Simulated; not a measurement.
Input and command of a calculation (plane waves; scalar-relativistic PAW potentials unless the input names others):

```yaml
crystal:
  lattice:
    - [2.7323467156, 0.0, 0.0]
    - [-1.3661733578, 2.3662816677, 0.0]
    - [0.0, 0.0, 4.4278475092]
  atoms:
    - { symbol: Ir, position: [0.6666666667, 0.3333333333, 0.75] }
    - { symbol: Ir, position: [0.3333333333, 0.6666666667, 0.25] }
basis:
  ecutwfc: 420
kpoints:
  mp_grid: { grid: [18, 17, 11] }
hamiltonian:
  xc: pbe
scf:
  occupations: { method: fermi_dirac, width: 0.15 }
  max_iter: 80
output:
  forces: true
  eigenvalues: true
  stress: true
```

```bash
dft run input.yaml --threads 1 --pin off --max-ram 3072MiB --backend cpu --events-out ev --progress --plain --runs-dir out
```

Abridged log:
```
Warning: crystal.symmetry: narrowed to the stabiliser of the k-point mesh — unitary ops 24 → 4; excluded 20 operations that carry a point of the 18×17×11 mesh (shift [0, 0, 0]) off the mesh (the run samples exactly the mesh kpoints.mp_grid names, as under crystal.symmetry.detect: false, and its converged state has the mesh's symmetry, not the crystal's; ε∞, the Born charges and the force constants of a linear response (`dielectric:` by the response, `phonons.method: dfpt`) are averaged over those of the crystal's operations that the state keeps within a tolerance, where `mesh_tensors`, `unaver ...
Basis set: ecut = 420 eV, 573 PW (Γ), exchange–correlation on 40×40×60 points (8 copies of the dense FFT grid, shifted against one another)
Bands: 21, of which v1, the nominal top of the filled ones, is band 17 counted from 1 (16 counted from 0)
Symmetry: 4 space group operations
k-points: 924 of 3366
SCF iter   1: F=—  HF=-23870.540929 eV  |F-HF|=—  |Δ(HF+E_count)|=         —  Δρ=8.03e-3  dr2=5.47e-3  ethr=1.77e-3  ⟨swp⟩=4.5  Hψ=72943  notcnv=0
SCF iter   2: F=—  HF=-23870.544991 eV  |F-HF|=—  |Δ(HF+E_count)|=   4.06e-3  Δρ=4.75e-3  dr2=2.00e-3  ethr=1.61e-5  ⟨swp⟩=2.1  Hψ=32681  notcnv=0
SCF iter   3: F=—  HF=-23870.546712 eV  |F-HF|=—  |Δ(HF+E_count)|=   1.72e-3  Δρ=2.62e-4  dr2=6.15e-6  ethr=5.89e-6  ⟨swp⟩=2.0  Hψ=27721  notcnv=0
SCF iter   4: F=—  HF=-23870.546742 eV  |F-HF|=—  |Δ(HF+E_count)|=   2.98e-5  Δρ=3.77e-5  dr2=2.24e-7  ethr=1.81e-8  ⟨swp⟩=2.0  Hψ=27902  notcnv=0
SCF iter   5: F=-23870.546742 eV  HF=-23870.546742 eV  |F-HF|=8.67e-9  |Δ(HF+E_count)|=   4.25e-8  Δρ=9.68e-6  dr2=1.45e-8  ethr=6.60e-10  ⟨swp⟩=2.0  Hψ=32042  notcnv=0
SCF iter   6: F=-23870.546742 eV  HF=-23870.546742 eV  |F-HF|=4.00e-11  |Δ(HF+E_count)|=   4.50e-9  Δρ=1.78e-6  dr2=2.36e-10  ethr=4.26e-11  ⟨swp⟩=2.0  Hψ=59430  notcnv=0
SCF 1 converged in 6 iterations: F = -23870.546742 eV  dr2 = 2.36e-10
SCF converged after 6 iterations
Free energy (F): -23870.546742 eV
Harris-Foulkes:  -23870.546742 eV  (|F-HF|=4.00e-11)
Internal energy: -23870.370348 eV  (E = F + TS)
E sigma→0 (E₀):  -23870.458545 eV
Entropy (-TS):   -0.176394 eV (-88.197 meV/atom)
Fermi energy:    25.559111 eV
--- Forces (eV/Å), atoms counted from 1 ---
  atom   1  Ir     0.00180857     0.00371471     0.00000000
  atom   2  Ir    -0.00180857    -0.00371471     0.00000000
--- Stress (GPa, compression-positive) ---
        6.957125      -0.038713       0.000000
       -0.038713       7.110901       0.000000
        0.000000       0.000000       7.009767
  P = ⅓ Tr σ = 7.0259 GPa (70.259 kbar)
```

One setting here is unusual or wrong in general: a mesh that breaks the symmetry (kpoints.mp_grid.grid: [18, 18, 10] → [18, 17, 11]). For this cell it did little harm to the result: the run converged in 6 SCF iterations with an energy at zero smearing 0.34 meV/atom above the reference's, pressure 7.03 GPa, largest force 0.004 eV/Å, no gap on the mesh. The program drops the symmetry operations that the mesh breaks, which leaves more k-points to solve, 924 here. The stress tensor, though, breaks the crystal's symmetry by up to 0.08 GPa, which comes from the mesh. A reference run on usual settings, whose relaxation ended at this geometry, converged, and the end of its own relaxation has pressure 7.02 GPa, largest force 0.000 eV/Å, no gap on the mesh (its cell was held, or driven to that pressure on purpose).

The run took 41 s on 1 thread of AMD EPYC 7R43 64-Core Processor (Zen 3), on a shared host, peak memory 0.72 GiB.